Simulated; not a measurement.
**What strain does to BaZrSe3 (P1)**

A 5-atom cell of BaZrSe3 (P1) from a materials database, relaxed with r2SCAN. It is triclinic, P1 (No. 1); conventional cell a = 5.237 Å, b = 5.277 Å, c = 5.281 Å, α = 89.6°, β = 90.0°, γ = 90.0°, 29.19 Å³ an atom. Ba has 12 Se at 3.48–4.01 Å; Zr has 6 Se at 2.55–2.75 Å; Se has 2 Zr at 2.55–2.74 Å and 4 Ba at 3.59–3.85 Å; Se has 2 Zr at 2.62–2.64 Å and 4 Ba at 3.48–4.01 Å; Se has 2 Zr at 2.55–2.75 Å and 4 Ba at 3.61–3.83 Å.

The axes x, y and z are those of this cell:
```
CELL_PARAMETERS angstrom
5.23695 -0.00100 -0.00294
0.00255 5.27670 0.01424
0.00489 0.02446 5.28140
ATOMIC_POSITIONS crystal
Ba 0.98709 0.98552 0.98140
Zr 0.48600 0.48196 0.47919
Se 0.48953 0.99984 0.51314
Se 0.98789 0.51972 0.51820
Se 0.48948 0.51295 0.99808
```

Unstrained: r2SCAN gives an indirect gap of 0.554 eV, from R to Γ; the least direct gap is 1.113 eV at Γ. The HSE06 gap is indirect, 0.857 eV (R to Γ), below the direct gap of 1.453 eV at Γ. Meshes: r2SCAN 6×6×6, HSE06 4×4×4. Strains are changes of length per length. After each strain the atoms were relaxed again with r2SCAN in this cell and within any symmetry left, so distortions that break it or need a larger cell weren't tested; points keep the names that they have in the unstrained zone. No spin polarisation and no zero-point or thermal motion.

Changes of the least gap in eV (an overlap counts as a negative gap):
```
                  strain  volume change (%)  space group  r2SCAN   HSE06  energy rise, r2SCAN (meV/atom)
uniaxial -4.97 % along x               -5.0           P1  -0.158  -0.184                            27.7
```

Uniaxial -4.97 % along x, other directions held. HSE06: the gap goes from 0.857 to 0.673 eV (-0.184 eV). Stress change with r2SCAN, compression positive: xx +5.89, yy +2.26, zz +2.26, yz +0.20 GPa.

The runs are scalar-relativistic, without spin-orbit coupling.

The meshes of the hybrids are coarse, so their gaps aren't converged to the digits shown.

Wall time of the runs with 5 atoms in the input: r2SCAN single point (2 runs), 45 to 51 s each; HSE06 single point (2 runs), 3.8 to 4.1 min each. They ran on 4 threads of Arm Neoverse V2. Launch command: `dft run input.yaml --threads 4 --pin off --max-ram 4608MiB --backend cpu --events-out ev --progress --plain --runs-dir out`. This isn't a like-for-like benchmark. The hosts were shared, so the times are rough. The program was a development build.
